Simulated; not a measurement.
## Two inputs for Ba3V2O8

Cell: an entry of the Crystallography Open Database (COD), atoms as given.

Space group R-3m:H (No. 166); a = 5.7733, c = 21.3390 Å, γ = 120.00°.

```csv
site,Wyckoff,site symmetry,x,y,z
Ba1,3a,-3m,0.0000,0.0000,0.0000
Ba2,6c,3m,0.0000,0.0000,0.7949
V,6c,3m,0.0000,0.0000,0.4073
O6,18h,.m,0.3233,0.1616,0.4345
O12,6c,3m,0.0000,0.0000,0.3282
```

One atom of each set is listed; the run and its k-mesh use a cell of 13 atoms with edges of 7.86, 7.86, 7.86 Å.

Reference run. All values are calculated (DFT, PBE, plane waves and PAW, scalar-relativistic, 420 eV cutoff, Γ-centred 5×5×5 k-points, Fermi–Dirac smearing 0.02 eV), not measured.

Task: The input is changed as follows: `basis.ecutwfc`: not typed → 22.0 Ry. What happens to V_zz (10²¹ V/m²) and η?

Result: 

```tsv
site	V_zz reference	η reference	V_zz changed	η changed
Ba1	-20.2	0.00	-20.0	0.00
Ba2	-9.44	0.00	-9.31	0.00
V	-1.12	0.00	-1.03	0.00
O6	-1.81	0.06	-1.74	0.05
O12	0.42	0.00	0.40	0.00
```

The largest change of V_zz is on Ba1, from -20.2 to -20.0. In per cent, |V_zz| changes by -1 on Ba, -8 on V, -4 on O (all sites that start above 0.5). SCF iterations: 6 and 7. New warnings: cutoff below recommended. In the changed run the cutoff of 299 eV lies below the one recommended for these PAW files, so its values aren't converged ones.

On the reference run: The largest force is 0.7 eV/Å, so the atoms aren't at the calculated equilibrium and relaxing them would move these values. Without spin–orbit coupling (the program notes it for Ba) the gradients can shift by some per cent, and by up to a factor of two, as the program warns.

Of two timed runs behind this (inputs of 13 atoms), the shorter took 9 s of wall time and the longer 13 s, on one thread of Intel Xeon 6975P-C (Granite Rapids). Launch command: `dft run input.yaml --threads 1 --pin off --max-ram 2560MiB --backend cpu --events-out ev --progress --plain --runs-dir out`. The hosts were shared, and the program was a development build.
